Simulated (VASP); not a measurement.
GaAs:

```
CELL_PARAMETERS angstrom
3.99359 0.00000 0.00000
-1.99680 3.45855 0.00000
0.00000 0.00000 6.58611
ATOMIC_POSITIONS crystal
Ga 0.33333 0.66667 0.99998
Ga 0.66667 0.33333 0.49998
As 0.33333 0.66667 0.37402
As 0.66667 0.33333 0.87402
```

Measurements of this composition are mostly on another form, of space group No. 216.

* Program: VASP 6.6.1
* Task: relaxation of cell and atoms
* Functional: PBE
* Potentials or basis: VASP PAW PBE potentials, release 64 (Ga_d, As)
* Cutoff: 600 eV
* k mesh: 12 × 12 × 6
* Occupations: gaussian, width 0.1 eV
* Spin: no spin polarisation

At the start: pressure 2.9 GPa; volume 22.74 Å³/atom.

Problem. Where does the relaxation end?

Solution. Over 8 steps the energy falls by 8.9 meV/atom and the volume is 23.76 Å³/atom (+4.5 %); space group P6_3mc (No. 186, to 0.05 Å).

The path:
```
step  energy change (eV)  largest force (eV/Å)  pressure (GPa)  volume (Å³)
   1              0.0000                0.0128            2.94        90.97
   2             -0.0314                0.0174           -0.90        96.56
   3             -0.0357                0.0104            0.00        95.04
   4             -0.0357                0.0109           -0.06        95.12
   5             -0.0358                0.0010            0.02        95.01
   6             -0.0358                0.0044           -0.02        95.04
   7             -0.0358                0.0021            0.04        95.02
   8             -0.0358                0.0034            0.01        95.03
```

Final structure:
```xyz
4
Lattice="4.0524 0.0000 0.0000 -2.0262 3.5095 0.0000 0.0000 0.0000 6.6820" Properties=species:S:1:pos:R:3 pbc="T T T"
Ga    0.0000    2.3396    6.6820
Ga    2.0262    1.1698    3.3410
As    0.0000    2.3396    2.4991
As    2.0262    1.1698    5.8401
```

Cost: the PBE cell relaxation behind this (4 atoms in its input) needed 4.6 min (wall time) on one MPI rank of Intel Xeon 6975P-C (Granite Rapids). Launch command: `mpirun -np 1 vasp_std > vasp.out`. The host was shared with other jobs, which can slow a run.
